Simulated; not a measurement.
Input and command of a calculation (plane waves; scalar-relativistic PAW potentials unless the input names others):

```yaml
crystal:
  lattice:
    - [0.0, 7.0384526018, 7.0384526018]
    - [7.0384526018, 0.0, 7.0384526018]
    - [7.0384526018, 7.0384526018, 0.0]
  atoms:
    - { symbol: Sr, position: [-0.0117641597, 0.5110583499, 0.5124870107] }
    - { symbol: Sr, position: [-0.011979021, 0.5115139181, -0.010988227] }
    - { symbol: Sr, position: [-0.0120122792, -0.0121174024, 0.5128046167] }
    - { symbol: Sr, position: [-0.0007605027, -0.0001637001, 0.0016561742] }
    - { symbol: Sr, position: [0.49953302, 0.4999534466, 0.5009736709] }
    - { symbol: Sr, position: [0.5114727577, 0.5115281096, -0.0109934479] }
    - { symbol: Sr, position: [0.5113434897, -0.0121257947, 0.5128268445] }
    - { symbol: Sr, position: [0.5116652376, -0.0121756615, -0.0111527355] }
    - { symbol: Cl, position: [0.1201533475, 0.1193857658, 0.1206025321] }
    - { symbol: Cl, position: [0.1198899803, 0.1188564322, 0.6414323738] }
    - { symbol: Cl, position: [0.1199275455, 0.6401926633, 0.1200168584] }
    - { symbol: Cl, position: [0.1521639469, 0.6153750099, 0.6165040228] }
    - { symbol: Cl, position: [0.63983887, 0.1194133588, 0.1206324649] }
    - { symbol: Cl, position: [0.6157037178, 0.1525111578, 0.6161353624] }
    - { symbol: Cl, position: [0.6156938983, 0.6150443204, 0.1536187571] }
    - { symbol: Cl, position: [0.6159910398, 0.6153512886, 0.616487324] }
    - { symbol: Cl, position: [0.3507616645, 0.3504567448, 0.3515755027] }
    - { symbol: Cl, position: [0.3510445006, 0.3506895763, 0.9472423581] }
    - { symbol: Cl, position: [0.3510322268, 0.9461632163, 0.3517983811] }
    - { symbol: Cl, position: [0.3948830744, 0.8679423499, 0.8692063049] }
    - { symbol: Cl, position: [0.9472688552, 0.3504450437, 0.3515594943] }
    - { symbol: Cl, position: [0.8682846683, 0.3941387884, 0.8693072198] }
    - { symbol: Cl, position: [0.8683195621, 0.868065666, 0.3953118548] }
    - { symbol: Cl, position: [0.8679988875, 0.8679601844, 0.8692175449] }
    - { symbol: Mg, position: [0.2503887373, 0.2493035172, 0.2499944426] }
total_charge: 2
basis:
  ecutwfc: "30 meV"
  xc_grid: 2
kpoints:
  mp_grid: { grid: [2, 2, 2], shift: [0.0, 0.0, 0.0] }
hamiltonian:
  xc: pbe
scf:
  occupations: { method: gaussian, width: 0.02 }
  max_iter: 80
output:
  forces: true
  eigenvalues: true
```

```bash
dft run input.yaml --threads 4 --pin off --max-ram 8192MiB --backend cpu --events-out ev --progress --plain --runs-dir out
```

Problem. What will the program do with this input?

Solution. The program refuses it, because of a cutoff in the wrong unit (basis.ecutwfc: 420 → "30 meV"). With the sound run's settings it is accepted.

Abridged log:
```
Error: inconsistent input (basis.ecutwfc, kpoints): the smallest per-k basis holds n_pw = 0 plane waves (k-point 1, counted from 0 among those solved) but the deck needs at least 101 band(s) per channel, and no run solves more bands than the smallest per-k basis has plane waves; raise basis.ecutwfc until the smallest per-k basis, which caps the automatic band count, holds at least 101 plane waves
```